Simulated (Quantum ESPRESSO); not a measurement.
Bi2O3:

```
Bi O
1.0
     3.85352    0.00000    0.00000
    -1.92676    3.33725    0.00000
     0.00000    0.00000    5.92726
Bi O
2 3
Cartesian
  0.0000 2.2248 1.4434
  1.9268 1.1124 4.4839
  0.0000 0.0000 0.0000
  0.0000 2.2248 3.7432
  1.9268 1.1124 2.1841
```

Measurements of this composition are mostly on another form, of space group No. 14.

```yaml
Program: Quantum ESPRESSO 7.5
Task: single point
Functional: PBE
Potentials_or_basis: SSSP 1.3 efficiency PBE
Cutoff: 748 eV
Density_cutoff: 5987 eV
k_mesh: 8 × 8 × 5
Occupations: fermi-dirac, width 0.05 eV
Spin: no spin polarisation
```

On this cell: pressure 4.4 GPa; largest force 0.189 eV/Å; band gap on the k mesh 1.32 eV, indirect (least direct gap 1.75 eV).

The same run follows on a disturbed copy (atoms moved at random, drawn with an rms of 0.05 Å):

```xyz
5
Lattice="3.8535 0.0000 0.0000 -1.9268 3.3372 0.0000 0.0000 0.0000 5.9273" Properties=species:S:1:pos:R:3 pbc="T T T"
Bi    0.0050    2.2206    1.4733
Bi    1.9433    1.0996    4.5073
O    -0.0064    0.0334   -0.0493
O    -0.0066    2.1975    3.7802
O     1.9076    1.0734    2.1801
```

Q: What does the disturbed cell give?

A: The energy moves by +4.8 meV/atom; pressure 4.6 GPa; largest force 0.387 eV/Å; band gap on the k mesh 1.30 eV, indirect (least direct gap 1.74 eV).

Forces in eV/Å, atoms in the order of the input:
```
Bi  -0.045 -0.163 -0.218
Bi  -0.065 -0.088  0.295
O   -0.059 -0.196  0.268
O    0.049  0.172 -0.344
O    0.120  0.275 -0.001
```

Stress tensor (GPa, compression positive):
```
 4.52 -0.10 -0.05
-0.10  4.96  0.09
-0.05  0.09  4.41
```

Caveats: spin-orbit coupling is left out, which as a rule narrows the gap of such compounds by several tenths of an eV; an odd mesh through Γ misses points on the zone boundary, where band edges often lie.

Of two timed runs behind this (PBE single point; inputs of 5 atoms), the shorter took 1.7 min of wall time and the longer 6.6 min, on one thread of Arm Neoverse V1. Launch command: `OMP_NUM_THREADS=1 pw.x -in pw.in > pw.out`. The hosts were shared with other jobs.
